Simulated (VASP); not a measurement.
## ZrGeSe: band structure with PBEsol

Crystal: ZrGeSe.

```
CELL_PARAMETERS angstrom
3.68240 0.00000 0.00000
0.00000 3.68240 0.00000
0.00000 0.00000 8.27350
ATOMIC_POSITIONS crystal
Zr 0.00000 0.50000 0.26296
Zr 0.50000 0.00000 0.73704
Ge 0.00000 0.00000 0.00000
Ge 0.50000 0.50000 0.00000
Se 0.00000 0.50000 0.61998
Se 0.50000 0.00000 0.38002
```

| Quantity | Value |
| --- | --- |
| Program | VASP 6.6.1 |
| Task | band structure |
| Functional | PBEsol |
| Potentials or basis | VASP PAW PBE potentials, release 64 (Zr_sv, Ge_d, Se) |
| Cutoff | 520 eV |
| k mesh | 10 × 10 × 6 |
| Occupations | methfessel-paxton, width 0.1 eV |
| Spin | spin-orbit coupling, no magnetisation |
| Further INCAR settings | ALGO = Normal; EDIFF = 1e-06 |

```
Pressure                                              : 0.0 GPa
Largest force                                         : 0.005 eV/Å
Valence electrons inside the program's atomic spheres : Zr 9.77; Ge 12.46; Se 3.90
```

Forces on the atoms (eV/Å):
```
Zr   0.000  0.000 -0.005
Zr   0.000  0.000  0.005
Ge   0.000  0.000  0.000
Ge   0.000  0.000  0.000
Se   0.000  0.000  0.001
Se   0.000  0.000 -0.001
```

It took 13 min on 4 MPI ranks on Intel(R) Xeon(R) 6975P-C (Granite Rapids), with other jobs on the host, peak memory 1.7 GiB a rank.

Caveat: the PAW data sets were made with another functional, which shifts forces and pressure a little.
